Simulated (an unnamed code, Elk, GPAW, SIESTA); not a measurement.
## MgSe: programs and potentials compared

```
CELL_PARAMETERS angstrom
0.00000 2.96893 2.96893
2.96893 0.00000 2.96893
2.96893 2.96893 0.00000
ATOMIC_POSITIONS crystal
Se 0.75000 0.75000 0.75000
Mg 0.00000 0.00000 0.00000
```

The cell comes from a database or a generator and needn't be the stable form of this composition.

Alike in all runs: task band structure; functional PBEsol; k mesh 8 × 8 × 8; occupations fermi-dirac, width 0.05 eV; no spin polarisation; no spin-orbit coupling. Pressure is positive in compression and, in plane waves, holds the error of the finite cutoff. Gaps are the smaller of the mesh's and the band path's.

| program and potentials | plane-wave cutoff (eV) | notes | band gap (eV) | pressure (GPa) |
| --- | --- | --- | --- | --- |
| GPAW, PAW data sets generated for this functional | 800 | 8 valence electrons an atom on average | 2.53 | 0.04 |
| SIESTA, files PseudoDojo sr-pbesol-0.4.1-standard, DZP (energy shift 0.003 Ry; two zetas on semicore shells) | - | atomic basis; 13 valence electrons an atom on average | 2.53 | 1.05 |
| Elk, all-electron APW+lo | - | - | 2.52 | - |
| unnamed code, all-electron LAPW, scalar-relativistic | - | - | ? | ? |

Task: Estimate from the other rows what the run with the unnamed code, all-electron LAPW, scalar-relativistic gave.

Result: Band gap 2.52 eV; pressure -0.03 GPa. The other rows, which needn't bracket it: band gap 2.52 to 2.53; pressure 0.04 to 1.05.

Wall time with 2 atoms in the input: PBEsol band structure in the unnamed code, 14 s on one thread. The hosts were shared, so the times are rough. The unnamed code was a development build.
